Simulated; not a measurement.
## Zr3O: a faulty run and its cure

Intended: Zr3O, PBE, plane waves and PAW. The input:

```yaml
crystal:
  lattice:
    - [5.6172009101, 0.0, 0.0]
    - [-2.8086004551, 4.8646386863, 0.0]
    - [0.0, 0.0, 5.185]
  atoms:
    - { symbol: Zr, position: [0.3333, 0.0, 0.0] }
    - { symbol: Zr, position: [0.3333, 0.3333, 0.5] }
    - { symbol: Zr, position: [0.0, 0.3333, 0.0] }
    - { symbol: Zr, position: [0.6667, 0.0, 0.5] }
    - { symbol: Zr, position: [0.6667, 0.6667, 0.0] }
    - { symbol: Zr, position: [0.0, 0.6667, 0.5] }
    - { symbol: O, position: [0.3333333333, 0.6666666667, 0.25] }
    - { symbol: O, position: [0.6666666667, 0.3333333333, 0.75] }
basis:
  ecutwfc: 420
kpoints:
  mp_grid: { grid: [6, 6, 8] }
hamiltonian:
  xc: pbe
  hubbard: { sites: [{ species: O, l: f, u_eff: 4.0 }] }
scf:
  occupations: { method: gaussian, width: 0.1 }
output:
  forces: true
  stress: true
  eigenvalues: true
```

Command:

```bash
dft run input.yaml --threads 2 --pin off --max-ram 5120MiB --backend cpu --events-out ev --progress --plain --runs-dir out
```

The program printed:

```text
Error: inconsistent input (hamiltonian.hubbard.sites[].l, hamiltonian.hubbard.sites[].shell): the file of O doesn't list 4f, and it can't be added: PBE doesn't bind the shell 4f of the free atom, whose level lies at +1.15 eV. Type an atom or ion with it (hamiltonian.pseudopotentials.projection_atoms), take another file or name another shell
```

Problem. Why did this happen?

Solution. The fault is a Hubbard U on a shell that the atom lacks. The term needs an orbital to project on. The cure is the entry removed.

The change to the input:

```diff
 hamiltonian:
-  hubbard: { sites: [{ species: O, l: f, u_eff: 4.0 }] }
```

With the mended input the run converges and gives a pressure of 1.87 GPa, a largest force of 0.465 eV/Å, no gap.

The mended run took 25 s on 2 threads of Intel(R) Xeon(R) Processor @ 2.50GHz (Skylake/Cascade Lake) (shared host), peak memory 0.52 GiB.